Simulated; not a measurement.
## What DFT gives for ZrGeSe

```yaml
crystal:
  lattice:
    - [3.75996, 0.00000, 0.00000]
    - [0.00000, 3.75996, 0.00000]
    - [0.00000, 0.00000, 8.39143]
  atoms:
    - { symbol: Zr, position: [0.00000, 0.50000, 0.26300] }
    - { symbol: Zr, position: [0.50000, 0.00000, 0.73700] }
    - { symbol: Se, position: [0.00000, 0.50000, 0.62000] }
    - { symbol: Se, position: [0.50000, 0.00000, 0.38000] }
    - { symbol: Ge, position: [0.00000, 0.00000, 0.00000] }
    - { symbol: Ge, position: [0.50000, 0.50000, 0.00000] }
```

The numbers come from plane-wave PAW DFT: PBE, no spin polarisation, 420 eV, 9×9×4 Γ-centred k points, fermi-dirac occupations (width 0.1 eV). Nothing was relaxed.

Problem. What is the formation energy?

Solution. -1.05 eV an atom against the elements' usual phases (free molecules for gases, crystals otherwise, with no correction for O₂ or N₂), so it is bound against them; other compounds may still compete. Relaxing would lower it.

Problem. Which element gives electrons and which takes them?

Solution. Bader charges in e: Zr +1.61, Ge -0.57, Se -1.04. In the mean Zr gives up most and Se takes most.

Problem. Which atom feels the largest force, and which way?

Solution. The largest is on Se3 (and as large on other atoms): 0.09 eV/Å, components (0.00, 0.00, 0.09). It makes 70° with the line to a nearest neighbour, Zr2 at 2.83 Å.

Problem. Is there a gap?

Solution. It is a metal, with about 0.51 states/eV a cell as the mean within 0.25 eV of the Fermi level, mostly Zr d (63 %) and Ge p (18 %).

Origin: a database entry at a rescaled volume.

The run behind this (6 atoms in its input) took 57 s of wall time on one thread (processor not recorded). The program was a development build.
